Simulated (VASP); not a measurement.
# RbCl (Pm-3m) in VASP: notebook

Aim: see how the results for RbCl move with the level of theory and the settings. Levels: PBE+D3, PBE+D3(BJ). Tasks: relaxation of cell and atoms.

Program: VASP 6.6.1. These are calculated values, not measurements. Logs are shortened: lines on timing, memory, paths and dates and some standing lists are left out, and cuts for length are marked.

## 1. The crystal as given

Symmetry: Pm-3m, No. 221, cubic system. Conventional cell: a = 3.936 Å, b = 3.936 Å, c = 3.936 Å, α = 90.00°, β = 90.00°, γ = 90.00°. Around Rb (site symmetry m-3m) lie 8 Cl at 3.41 Å. Cl (site symmetry m-3m) is surrounded by 8 Rb at 3.41 Å.

Measurements of this composition are mostly on another form, of space group No. 225.

## 2. Relaxation of cell and atoms, PBE+D3

INCAR reads:

```
PREC = Accurate ; ENCUT = 600
EDIFF = 1E-6 ; ISMEAR = -1
SIGMA = 0.05 ; LREAL = F
LASPH = T ; NELM = 100
ALGO = Normal ; ISIF = 3
LWAVE = F ; LCHARG = F
GGA = PE ; IVDW = 11
IBRION = 2 ; NSW = 40
EDIFFG = -0.01
```

KPOINTS reads:

```
regular mesh
0
Gamma
  7 7 7
```

POSCAR reads:

```
RbCl
1.0
    3.9359705100      0.0000000000      0.0000000000
    0.0000000000      3.9359705100      0.0000000000
    0.0000000000      0.0000000000      3.9359705100
Rb Cl
1 1
Direct
    0.0000000000      0.0000000000      0.0000000000
    0.5000000000      0.5000000000      0.5000000000
```

Potentials or basis: VASP PAW PBE potentials, release 64 (Rb_sv, Cl).

The run is started by

```
$ cat potpaw_PBE.64/Rb_sv/POTCAR potpaw_PBE.64/Cl/POTCAR > POTCAR
$ mpirun -np 1 vasp_std > vasp.out
```

OUTCAR:

```text
PREC = Accurate
   ENCUT = 600
   EDIFF = 1E-6
   ISMEAR = -1
   LREAL = F
   LASPH = T
   NELM = 100
   ISIF = 3
   GGA = PE
   IVDW = 11
   IBRION = 2
   NSW = 40
   EDIFFG = -0.01
 IVDW          = 11

 ion  position               nearest neighbor table
   1  0.000  0.000  0.000-   2 3.41   2 3.41   2 3.41   2 3.41   2 3.41   2 3.41   2 3.41   2 3.41

   2  0.500  0.500  0.500-   1 3.41   1 3.41   1 3.41   1 3.41   1 3.41   1 3.41   1 3.41   1 3.41

  LATTYP: Found a simple cubic cell.
 ALAT       =     3.9359705100

  Lattice vectors:

 A1 = (   3.9359705100,   0.0000000000,   0.0000000000)
 A2 = (   0.0000000000,   3.9359705100,   0.0000000000)
 A3 = (   0.0000000000,   0.0000000000,   3.9359705100)

Analysis of symmetry for initial positions (statically):
=====================================================================
 Subroutine PRICEL returns:
 Original cell was already a primitive cell.

 Routine SETGRP: Setting up the symmetry group for a
 simple cubic supercell.

 Subroutine GETGRP returns: Found 48 space group operations
 (whereof 48 operations were pure point group operations)
 out of a pool of 48 trial point group operations.

The static configuration has the point symmetry O_h .

Analysis of symmetry for dynamics (positions and initial velocities):
=====================================================================
 Subroutine PRICEL returns:
 Original cell was already a primitive cell.

 Routine SETGRP: Setting up the symmetry group for a
 simple cubic supercell.

 Subroutine GETGRP returns: Found 48 space group operations
 (whereof 48 operations were pure point group operations)
 out of a pool of 48 trial point group operations.

The dynamic configuration has the point symmetry O_h .

 Subroutine INISYM returns: Found 48 space group operations
 (whereof 48 operations are pure point group operations),
 and found     1 'primitive' translations

----------------------------------------------------------------------------------------

                                     Primitive cell

  volume of cell :      60.9755

  direct lattice vectors                    reciprocal lattice vectors
     3.935970510  0.000000000  0.000000000     0.254066944  0.000000000  0.000000000
     0.000000000  3.935970510  0.000000000     0.000000000  0.254066944  0.000000000
     0.000000000  0.000000000  3.935970510     0.000000000  0.000000000  0.254066944

  length of vectors
     3.935970510  3.935970510  3.935970510     0.254066944  0.254066944  0.254066944

  position of ions in fractional coordinates (direct lattice)
     0.000000000  0.000000000  0.000000000
     0.500000000  0.500000000  0.500000000

  ion indices of the primitive-cell ions
   primitive index   ion index
                 1           1
                 2           2

----------------------------------------------------------------------------------------

 KPOINTS: regular mesh

Automatic generation of k-mesh.
 Grid dimensions read from file:
 generate k-points for:    7    7    7

 Generating k-lattice:

  Cartesian coordinates                     Fractional coordinates (reciprocal lattice)
     0.036295278  0.000000000  0.000000000     0.142857143  0.000000000  0.000000000
     0.000000000  0.036295278  0.000000000     0.000000000  0.142857143  0.000000000
     0.000000000  0.000000000  0.036295278     0.000000000  0.000000000  0.142857143

  Length of vectors
     0.036295278  0.036295278  0.036295278

  Shift w.r.t. Gamma in fractional coordinates (k-lattice)
     0.000000000  0.000000000  0.000000000

 Subroutine IBZKPT returns following result:
 ===========================================

 Found     20 irreducible k-points:

 Following reciprocal coordinates:
            Coordinates               Weight
  0.000000  0.000000  0.000000      1.000000
  0.142857  0.000000  0.000000      6.000000
  0.285714  0.000000  0.000000      6.000000
  0.428571  0.000000  0.000000      6.000000
  0.142857  0.142857  0.000000     12.000000
  0.285714  0.142857  0.000000     24.000000
[... 12 lines left out ...]
  0.428571  0.428571  0.285714     24.000000
  0.428571  0.428571  0.428571      8.000000
   k-points           NKPTS =     20   k-points in BZ     NKDIM =     20   number of bands    NBANDS=     12
   number of dos      NEDOS =    301   number of ions     NIONS =      2
   total plane-waves  NPLWV =  32768
   dimension x,y,z NGX =    32 NGY =   32 NGZ =   32
   dimension x,y,z NGXF=    64 NGYF=   64 NGZF=   64
   ions per type =               1   1
   NGX,Y,Z   is equivalent  to a cutoff of  13.52, 13.52, 13.52 a.u.
   NGXF,Y,Z  is equivalent  to a cutoff of  27.03, 27.03, 27.03 a.u.
 SYSTEM =  unknown system
   PREC   = accura    normal or accurate (medium, high low for compatibility)
   ISTART =      0    job   : 0-new  1-cont  2-samecut
   ICHARG =      2    charge: 1-file 2-atom 10-const
   ISPIN  =      1    spin polarized calculation?
   LNONCOLLINEAR =      F non collinear calculations
   LSORBIT =      F    spin-orbit coupling
   LASPH  =      T    aspherical Exc in radial PAW
   ENCUT  =  600.0 eV  44.10 Ry    6.64 a.u.   7.86  7.86  7.86*2*pi/ulx,y,z
   NELM   =    100;   NELMIN=  2; NELMDL= -5     # of ELM steps
   EDIFF  = 0.1E-05   stopping-criterion for ELM
   LREAL  =      F    real-space projection
   EDIFFG = -.1E-01   stopping-criterion for IOM
   NSW    =     40    number of steps for IOM
   IBRION =      2    ionic relax: 0-MD 1-quasi-New 2-CG
   NFREE  =      1    steps in history (QN), initial steepest desc. (CG)
   ISIF   =      3    stress and relaxation
   ISYM   =      2    0-nonsym 1-usesym 2-fastsym
   POTIM  = 0.5000    time-step for ionic-motion
   TEBEG  =    0.0;   TEEND  =   0.0 temperature during run
   PSTRESS=    0.0 pullay stress
   NELECT =      16.0000    total number of electrons
   NUPDOWN=      -1.0000    fix difference up-down
   EMIN   =  10.00;   EMAX   =-10.00  energy-range for DOS
   EFERMI =   0.00;   METHOD = LEGACY
   ISMEAR =    -1;   SIGMA  =   0.05  broadening in eV -4-tet -1-fermi 0-gaus
   EFERMI_NEDOS =   21; number of points for ismear=-14 and -15
   IALGO  =     38    algorithm
   IMIX   =      4    mixing-type and parameters
     AMIX     =   0.40;   BMIX     =  1.00
     AMIX_MAG =   1.60;   BMIX_MAG =  1.00
  volume/ion in A,a.u.               =      30.49       205.74
  Fermi-wavevector in a.u.,A,eV,Ry     =   1.048085  1.980593 14.945745  1.098481
  Thomas-Fermi vector in A             =   2.182992
   LORBIT       =      0    0 simple, 1 ext, 2 COOP (PROOUT), +10 PAW based schemes
   GGA     = PE    functional components
   LHFCALC =     F    Hartree Fock is set to
   AEXX    =    0.0000 exact exchange contribution
   IVDW    =    11    specifies the selected vdW correction
   LEPSILON=     F    determine dielectric tensor
   LRPA    =     F    only Hartree local field effects (RPA)
 conjugate gradient relaxation of ions
 non-spin polarized calculation
  energy-cutoff  :      600.00
  volume of cell :       60.98
 maximum number of plane-waves:      2048
 NGX is ok and might be reduce to    32
   NGX = 15   NGY = 15   NGZ = 15

--------------------------------------- Ionic step        1  -------------------------------------------

 number of electron      15.9999998 magnetization

 Free energy of the ion-electron system (eV)
  ---------------------------------------------------
  ext. energy  EPLUGINS =         0.00000000
  ---------------------------------------------------
  free energy    TOTEN  =        -6.54414990 eV

  energy without entropy =       -6.54414990  energy(sigma->0) =       -6.54414990

------------------------ aborting loop because EDIFF is reached ----------------------------------------

 Edisp (eV)   -0.47926

 E8    (eV) :    -0.3548

  FORCE on cell =-STRESS in cart. coord.  units (eV):
  Direction    XX          YY          ZZ          XY          YZ          ZX
  --------------------------------------------------------------------------------------
  -------------------------------------------------------------------------------------
  Total       0.30374     0.30374     0.30374     0.00000    -0.00000     0.00000
  in kB       7.98093     7.98093     7.98093     0.00000    -0.00000     0.00000
  external pressure =        7.98 kB  Pullay stress =        0.00 kB

 VOLUME and BASIS-vectors are now :
 -----------------------------------------------------------------------------
  energy-cutoff  :      600.00
  volume of cell :       60.98
      direct lattice vectors                 reciprocal lattice vectors
     3.935970510  0.000000000  0.000000000     0.254066944  0.000000000  0.000000000
     0.000000000  3.935970510  0.000000000     0.000000000  0.254066944  0.000000000
     0.000000000  0.000000000  3.935970510     0.000000000  0.000000000  0.254066944

 POSITION                                       TOTAL-FORCE (eV/Angst)
 -----------------------------------------------------------------------------------
      0.00000      0.00000      0.00000         0.000000      0.000000      0.000000
      1.96799      1.96799      1.96799         0.000000      0.000000      0.000000
 -----------------------------------------------------------------------------------
    total drift:                                0.000000      0.000000     -0.000000
[... 25 lines left out ...]
 VOLUME and BASIS-vectors are now :
 -----------------------------------------------------------------------------
  energy-cutoff  :      600.00
  volume of cell :       62.33
      direct lattice vectors                 reciprocal lattice vectors
     3.964807600  0.000000000  0.000000000     0.252219048 -0.000000000  0.000000000
     0.000000000  3.964807600 -0.000000000    -0.000000000  0.252219048  0.000000000
    -0.000000000 -0.000000000  3.964807600    -0.000000000  0.000000000  0.252219048

 POSITION                                       TOTAL-FORCE (eV/Angst)
 -----------------------------------------------------------------------------------
      0.00000      0.00000      0.00000        -0.000000      0.000000      0.000000
      1.98240      1.98240      1.98240         0.000000     -0.000000      0.000000
 -----------------------------------------------------------------------------------
    total drift:                                0.000000      0.000000     -0.000000

  FREE ENERGIE OF THE ION-ELECTRON SYSTEM (eV)
  ---------------------------------------------------
  free  energy   TOTEN  =        -7.0283154081 eV

  energy  without entropy=       -7.0283154081  energy(sigma->0) =       -7.02831541

--------------------------------------- Ionic step        3  -------------------------------------------

 number of electron      15.9999998 magnetization

 Free energy of the ion-electron system (eV)
  ---------------------------------------------------
  ext. energy  EPLUGINS =         0.00000000
  ---------------------------------------------------
  free energy    TOTEN  =        -6.55323021 eV

  energy without entropy =       -6.55323021  energy(sigma->0) =       -6.55323021

 E-fermi :   0.2199     XC(G=0):  -7.9680

 val. band max:       -0.9642644101   @ k =   0.4286   0.4286   0.0000
 cond. band min:       3.8339468791   @ k =   0.0000   0.0000   0.0000
 fundamental gap:      4.7982112892
 Fermi energy:         0.2199158585

 k-point     1 :       0.0000    0.0000    0.0000
  band No.  band energies     occupation
      1     -25.5769      2.00000
      2     -13.2747      2.00000
      3      -9.5080      2.00000
      4      -9.5080      2.00000
      5      -9.5080      2.00000
      6      -1.0426      2.00000
      7      -1.0426      2.00000
      8      -1.0426      2.00000
      9       3.8339      0.00000
     10       5.3241      0.00000
     11       5.3241      0.00000
     12       9.8904      0.00000

 k-point     2 :       0.1429    0.0000    0.0000
  band No.  band energies     occupation
      1     -25.5714      2.00000
      2     -13.2764      2.00000
      3      -9.5503      2.00000
      4      -9.4970      2.00000
      5      -9.4970      2.00000
      6      -1.3509      2.00000
      7      -1.0584      2.00000
      8      -1.0584      2.00000
      9       4.3021      0.00000
     10       5.4812      0.00000
     11       5.7397      0.00000
     12       9.7595      0.00000
[... 285 lines left out ...]
 VOLUME and BASIS-vectors are now :
 -----------------------------------------------------------------------------
  energy-cutoff  :      600.00
  volume of cell :       63.69
      direct lattice vectors                 reciprocal lattice vectors
     3.993575082  0.000000000  0.000000000     0.250402203 -0.000000000  0.000000000
     0.000000000  3.993575082 -0.000000000    -0.000000000  0.250402203  0.000000000
    -0.000000000 -0.000000000  3.993575082    -0.000000000  0.000000000  0.250402203

 POSITION                                       TOTAL-FORCE (eV/Angst)
 -----------------------------------------------------------------------------------
      0.00000      0.00000      0.00000        -0.000000      0.000000      0.000000
      1.99679      1.99679      1.99679         0.000000     -0.000000      0.000000
 -----------------------------------------------------------------------------------
    total drift:                                0.000000      0.000000     -0.000000

  FREE ENERGIE OF THE ION-ELECTRON SYSTEM (eV)
  ---------------------------------------------------
  free  energy   TOTEN  =        -7.0298625355 eV

  energy  without entropy=       -7.0298625355  energy(sigma->0) =       -7.02986254

 reached required accuracy - stopping structural energy minimisation
```

It took 19 s on 1 thread of AMD EPYC 9R45 (Zen 5), shared host; peak memory 0.16 GiB.

What came out:

| Property | Result |
| --- | --- |
| Free energy | -7.0299 eV |
| Relaxed volume | 31.85 Å³/atom |
| Relaxed cell | a = 3.994 Å, b = 3.994 Å, c = 3.994 Å, α = 90.00°, β = 90.00°, γ = 90.00° |
| Space group after relaxing (to 0.05 Å) | Pm-3m (No. 221) |
| Energy gained by relaxing | 3.2 meV/atom |
| Ionic steps | 3 |
| Pressure after relaxing | 0.0 GPa |
| Band gap on the k mesh | 4.80 eV, indirect (least direct gap 4.88 eV) |
| Dispersion energy per atom | -0.238 eV |

Step by step:
```tsv
step	energy change (eV)	largest force (eV/Å)	pressure (GPa)	volume (Å³)
1	0.0000	0.0000	0.80	60.98
2	-0.0049	0.0000	0.39	62.33
3	-0.0065	0.0000	0.01	63.69
```

Final structure:
```
Rb Cl
1.0
     3.99358    0.00000    0.00000
     0.00000    3.99358    0.00000
     0.00000    0.00000    3.99358
Rb Cl
1 1
Cartesian
  0.0000 0.0000 0.0000
  1.9968 1.9968 1.9968
```

Levels at points of the mesh, in eV from the valence-band top:
```
           k point  band 5  band 6  band 7  band 8  band 9  band 10  band 11  band 12
(0.00, 0.00, 0.00)   -8.54   -0.08   -0.08   -0.08    4.80     6.29     6.29    10.85
```

Caveat: an odd mesh through Γ misses points on the zone boundary, where band edges often lie.

## 3. Relaxation of cell and atoms, PBE+D3(BJ)

Changes to INCAR since step 2:

```diff
@@ -6,3 +6,3 @@
 LWAVE = F ; LCHARG = F
-GGA = PE ; IVDW = 11
+GGA = PE ; IVDW = 12
 IBRION = 2 ; NSW = 40
```

KPOINTS is that of step 2.

POSCAR is that of step 2.

Potentials or basis: VASP PAW PBE potentials, release 64 (Rb_sv, Cl).

The run is started by

```
$ cat potpaw_PBE.64/Rb_sv/POTCAR potpaw_PBE.64/Cl/POTCAR > POTCAR
$ mpirun -np 1 vasp_std > vasp.out
```

It took 16 s on 1 thread of AMD EPYC 9R45 (Zen 5), shared host; peak memory 0.16 GiB.

Results (log left out):

| Property | Result |
| --- | --- |
| Free energy | -6.9817 eV |
| Relaxed volume | 30.27 Å³/atom |
| Relaxed cell | a = 3.927 Å, b = 3.927 Å, c = 3.927 Å, α = 90.00°, β = 90.00°, γ = 90.00° |
| Space group after relaxing (to 0.05 Å) | Pm-3m (No. 221) |
| Energy gained by relaxing | 0.1 meV/atom |
| Ionic steps | 3 |
| Pressure after relaxing | 0.0 GPa |
| Band gap on the k mesh | 5.02 eV, indirect (least direct gap 5.09 eV) |
| Dispersion energy per atom | -0.220 eV |

Step by step:
| step | energy change (eV) | largest force (eV/Å) | pressure (GPa) | volume (Å³) |
| --- | --- | --- | --- | --- |
| 1 | 0.0000 | 0.0000 | -0.13 | 60.98 |
| 2 | -0.0001 | 0.0000 | -0.06 | 60.76 |
| 3 | -0.0002 | 0.0000 | 0.00 | 60.55 |

Final structure:
```xyz
2
Lattice="3.9268 0.0000 0.0000 0.0000 3.9268 0.0000 0.0000 0.0000 3.9268" Properties=species:S:1:pos:R:3 pbc="T T T"
Rb    0.0000    0.0000    0.0000
Cl    1.9634    1.9634    1.9634
```

Levels at points of the mesh, in eV from the valence-band top:
| k point | band 5 | band 6 | band 7 | band 8 | band 9 | band 10 | band 11 | band 12 |
| --- | --- | --- | --- | --- | --- | --- | --- | --- |
| (0.00, 0.00, 0.00) | -8.43 | -0.07 | -0.07 | -0.07 | 5.02 | 6.26 | 6.26 | 11.03 |

Caveat: an odd mesh through Γ misses points on the zone boundary, where band edges often lie.

## 4. For comparison

An earlier run on the cell as given: functional PBE; potentials or basis VASP PAW PBE potentials, release 64 (Rb_sv, Cl); cutoff 520 eV; k mesh 7 × 7 × 7; occupations fermi-dirac, width 0.05 eV; no spin polarisation.

* Pressure: 0.9 GPa
* Band gap on the k mesh: 4.99 eV, indirect (least direct gap 5.06 eV)

## 5. Summary

```tsv
task	level	cell	cutoff (eV)	gap on the mesh (eV)	pressure (GPa)	relaxed volume (Å³/atom)
relaxation of cell and atoms	PBE+D3	relaxed	600	4.80	0.0	31.85
relaxation of cell and atoms	PBE+D3(BJ)	relaxed	600	5.02	0.0	30.27
single point	PBE	as given	520	4.99	0.9	-
```

Alike in all rows: potentials or basis VASP PAW PBE potentials, release 64 (Rb_sv, Cl); no spin polarisation; k mesh 7 × 7 × 7; smearing fermi-dirac 0.05 eV.

Caveats: an odd mesh through Γ misses points on the zone boundary, where band edges often lie.

Total energies depend on the potentials used, so only differences within one code and one set of settings carry meaning.
